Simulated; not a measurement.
The system is LaSi3Ir.

```
CELL_PARAMETERS angstrom
-2.13900 2.13900 4.91500
2.13900 -2.13900 4.91500
2.13900 2.13900 -4.91500
ATOMIC_POSITIONS crystal
Ir 0.65530 0.65530 0.00000
La 0.00000 0.00000 0.00000
Si 0.41120 0.41120 0.00000
Si 0.26150 0.76150 0.50000
Si 0.76150 0.26150 0.50000
```

* Program: an electronic-structure code
* Task: relaxation of cell and atoms
* Functional: revPBE
* Dispersion: D3(BJ)
* Potentials or basis: built-in PAW
* Cutoff: 420 eV (not typed: the program's choice for these potentials)
* k mesh: 9 × 9 × 9
* Occupations: fermi-dirac, width 0.05 eV
* Spin: no spin polarisation

At the start: volume 17.99 Å³/atom.

Task: How do energy, volume and symmetry change on relaxing?

Result: It ends after 6 steps and the volume is 17.35 Å³/atom (-3.5 %); space group I4mm (No. 107, to 0.05 Å).

Step by step:
```csv
step,energy change (eV),largest force (eV/Å),volume (Å³)
1,0.0000,0.4412,89.95
2,-0.0506,0.1454,85.84
3,-0.0562,0.0494,86.80
4,-0.0564,0.0271,86.80
5,-0.0565,0.0029,86.77
6,-0.0559,0.0030,86.77
```

Final structure:
```
CELL_PARAMETERS angstrom
-2.10681 2.10681 4.88724
2.10681 -2.10681 4.88724
2.10681 2.10681 -4.88724
ATOMIC_POSITIONS crystal
Ir 0.65185 0.65185 0.00000
La 0.00007 0.00007 0.00000
Si 0.41026 0.41026 0.00000
Si 0.26366 0.76366 0.50000
Si 0.76366 0.26366 0.50000
```

Caveat: the plane-wave basis is chosen anew once the cell has moved, so the energies of steps on either side of that aren't comparable; the PAW data sets come from PBE, with cores solved anew for the run's functional, which leaves a small shift of forces and pressure.

Cost: the revPBE+D3(BJ) cell relaxation behind this (5 atoms in its input) needed 29 s of wall time on 2 threads of Intel Xeon 6975P-C (Granite Rapids), with a peak memory of 0.52 GiB. The command was `dft run input.yaml --threads 2 --pin off --max-ram 5632MiB --backend cpu --events-out ev --progress --plain --runs-dir out`. The host was shared with other jobs. The program was a development build.
